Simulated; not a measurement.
# AgSbS2, a database entry at a rescaled volume

```xyz
16
Lattice="6.4155 2.2002 0.0000 6.4155 -2.2002 0.0000 1.9789 0.0000 -13.0389" Properties=species:S:1:pos:R:3 pbc="T T T"
Ag    1.4842    0.0000   -9.7792
Ag    0.4947    0.0000   -3.2597
Ag    7.5225    0.0761   -6.5247
Ag    6.5331   -0.0761   -0.0052
Sb    4.0674   -0.1901   -4.9456
Sb    5.0569    0.1901  -11.4651
Sb   10.8616    0.2315   -8.2771
Sb    9.8721   -0.2315   -1.7576
S     8.9034   -0.5483   -4.0746
S     9.8929    0.5483  -10.5941
S     6.0315    0.7520   -9.2041
S     5.0420   -0.7520   -2.6847
S     9.0783   -1.4015   -7.7294
S     8.0889    1.4015   -1.2100
S     5.9285    1.4957   -5.5324
S     6.9179   -1.4957  -12.0518
```

The numbers come from plane-wave PAW DFT: r2SCAN, no spin polarisation, 500 eV, 6×6×2 Γ-centred k points, fermi-dirac occupations (width 0.0172 eV). Nothing was relaxed.

Task: What do density and ELF say about some of the short contacts?

Result: Ag–S at 2.35 Å: least valence density 0.58 e/Å³ and ELF 0.32 there. Sb–S at 2.48 Å: least valence density 0.55 e/Å³ and ELF 0.54 there. Both are smooth PAW fields, read partly inside the augmentation spheres.

Task: Which atom feels the largest force, and which way?

Result: The largest is on S11 (and as large on other atoms): 0.83 eV/Å, components (-0.27, -0.77, 0.12). It makes 147° with the line to a nearest neighbour, Ag1 at 2.43 Å, pointing away from it.

Task: Is it stable against the elements?

Result: -0.23 eV an atom against the elements' usual phases (free molecules for gases, crystals otherwise, with no correction for O₂ or N₂), so it is bound against them; other compounds may still compete. Relaxing would lower it.

Task: Metal or insulator? Give the gap.

Result: The gap is 1.35 eV, indirect (the least direct gap found is 1.54 eV).

Origin: a database entry at a rescaled volume. Caveats: no spin-orbit coupling, which can shift this gap by tenths of an eV.

The run behind this (16 atoms in its input) needed 2.8 min (wall time) on one thread (processor not recorded). Launch command: `dft run input.yaml --threads 1 --pin off --max-ram 2560MiB --backend cpu --events-out ev --progress --plain --runs-dir out`. The program was a development build.
